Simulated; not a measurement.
**Ga2S3 and a variant**

Base: a COD entry whose atoms were relaxed with PBE, the cell held.

```
Ga S
1.0
     5.55350   -3.19750    0.00000
     5.55350    3.19750    0.00000
    -3.63392    0.00000    6.00742
Ga S
4 6
Direct
  0.63867 0.44424 0.12423
  0.44424 0.63867 0.62423
  0.26789 0.13225 0.11579
  0.13225 0.26789 0.61579
  0.90800 0.07650 0.98040
  0.07650 0.90800 0.48040
  0.43731 0.23967 0.50258
  0.23967 0.43731 0.00258
  0.59523 0.75881 0.00981
  0.75881 0.59523 0.50981
```

Atoms are numbered from 1 in the order listed; like atoms form one site, named after its first atom.

The numbers come from a DFT calculation (PBE, plane waves and PAW, scalar-relativistic, 420 eV cutoff, Γ-centred 8×8×7 k-points, Fermi–Dirac smearing 0.02 eV).

**Question.** Variant: z stretched by 2 %, ions relaxed. What happens to the gradients (10²¹ V/m²)?

**Answer.** 

```
site  atoms  V_zz base  η base  V_zz variant  η variant
 Ga1   1, 2      -5.40    0.33         -5.42       0.31
 Ga3   3, 4      -5.67    0.18         -5.77       0.22
  S5   5, 6     -15.42    0.49        -15.36       0.48
  S7   7, 8      -9.37    0.11         -9.89       0.12
  S9  9, 10      -9.57    0.04        -10.17       0.11
```

The largest change of V_zz is on S9, from -9.57 to -10.17. In per cent, |V_zz| changes by 0 to +2 on Ga, 0 to +6 on S (all sites that start above 0.5).

Time and hardware: of two timed runs behind this (inputs of 10 atoms), the shorter took 95 s of wall time and the longer 2.7 min, on 4 threads of Intel Xeon Platinum 8488C (Sapphire Rapids). Launch command: `dft run input.yaml --threads 4 --pin off --max-ram 8192MiB --backend cpu --events-out ev --progress --plain --runs-dir out`. The hosts were shared with other jobs. The program was a development build.
